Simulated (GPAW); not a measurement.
LaSb:

```
La Sb
1.0
     0.00000    3.24500    3.24500
     3.24500    0.00000    3.24500
     3.24500    3.24500    0.00000
La Sb
1 1
Direct
  0.00000 0.00000 0.00000
  0.50000 0.50000 0.50000
```

* Program: GPAW 26.7.0
* Task: single point
* Functional: PBE
* Potentials or basis: GPAW PAW data sets (gpaw-data 1.2.1)
* Cutoff: 800 eV
* Basis: pw
* k mesh: 7 × 7 × 7
* Occupations: fermi-dirac, width 0.05 eV
* Spin: no spin polarisation

On this cell: pressure 1.5 GPa; largest force zero by symmetry; band gap on the k mesh none (metal or under the smearing width).

The same run follows on a disturbed copy (atoms moved at random, drawn with an rms of 0.05 Å):

```
La Sb
1.0
     0.00000    3.24500    3.24500
     3.24500    0.00000    3.24500
     3.24500    3.24500    0.00000
La Sb
1 1
Direct
  0.99346 0.99185 0.01629
  0.49396 0.49807 0.50221
```

What does the disturbed cell give?

The energy (extrapolated to zero smearing) moves by +2.8 meV/atom; pressure 1.5 GPa; largest force 0.203 eV/Å; band gap on the k mesh none (metal or under the smearing width).

Forces in eV/Å, atoms in the order of the input:
```
La  -0.094 -0.162  0.080
Sb   0.094  0.162 -0.080
```

Stress tensor (GPa, compression positive):
```
 1.48 -0.03  0.01
-0.03  1.56  0.03
 0.01  0.03  1.47
```

Caveats: one-centre terms of the f shell are cut off.

Of two timed runs behind this (PBE single point; inputs of 2 atoms), the shorter needed 31 s of wall time and the longer 3.5 min, on one thread of Intel Xeon 6975P-C (Granite Rapids). The hosts were shared with other jobs.
